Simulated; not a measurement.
The crystal of YCu2 (Imma), relaxed at this level, has 17.64 Å³/atom and no gap on the mesh:

```cif
data_structure
_symmetry_space_group_name_H-M 'Imma'
_symmetry_Int_Tables_number 74
_cell_length_a 4.2810
_cell_length_b 6.8467
_cell_length_c 7.2228
_cell_angle_alpha 90.000
_cell_angle_beta 90.000
_cell_angle_gamma 90.000
_cell_volume 211.70
loop_
_atom_site_label
_atom_site_type_symbol
_atom_site_symmetry_multiplicity
_atom_site_Wyckoff_symbol
_atom_site_fract_x
_atom_site_fract_y
_atom_site_fract_z
_atom_site_occupancy
Y1 Y 4 e 0.00000 0.25000 0.54374 1
Cu1 Cu 8 h 0.00000 0.05361 0.16510 1
```

Cells of 12 atoms of this composition were thrown in at random at the volumes given and pushed apart as soft spheres, like charges further apart, which can already order a small cell. Each cell was relaxed without symmetry on coarser meshes and computed once more; the crystal stands on its own mesh of 10×10×10. Computed with DFT r2SCAN, scalar-relativistic, plane waves, PAW.

Cutoff 500 eV; k points 4×5×4 on the computed 12-atom cell (Γ-centred); Gaussian smearing, width 0.10 eV; no spin polarisation. Other cells take the settings in the table.

The relaxation ran on 2×2×2 (shifted) k points with a smearing of 0.1 eV.

Where do the relaxations end?

One draw a row:

```json
{"start V/V(crystal)": "1.00", "E − E(crystal) (meV/atom)": "130", "final V/V(crystal)": "1.009", "gap on mesh (eV)": "0.00", "space group at 0.1 Å": "n/a", "k mesh": "4×5×4", "P (GPa)": "0.6", "largest force (eV/Å)": "0.33", "relaxation": "stopped early"}
{"start V/V(crystal)": "1.16", "E − E(crystal) (meV/atom)": "60", "final V/V(crystal)": "0.984", "gap on mesh (eV)": "0.00", "space group at 0.1 Å": "P2_1/m", "k mesh": "4×6×6", "P (GPa)": "0.7", "largest force (eV/Å)": "0.30", "relaxation": "whole"}
{"start V/V(crystal)": "1.25", "E − E(crystal) (meV/atom)": "164", "final V/V(crystal)": "1.050", "gap on mesh (eV)": "0.00", "space group at 0.1 Å": "n/a", "k mesh": "3×3×4", "P (GPa)": "0.3", "largest force (eV/Å)": "0.33", "relaxation": "stopped early"}
```

The k mesh is coarse.

Cost: 6 runs of about 43 core-minutes in all (earlier runs that led there not counted), on Intel Xeon 6975P-C (Granite Rapids) (shared hosts).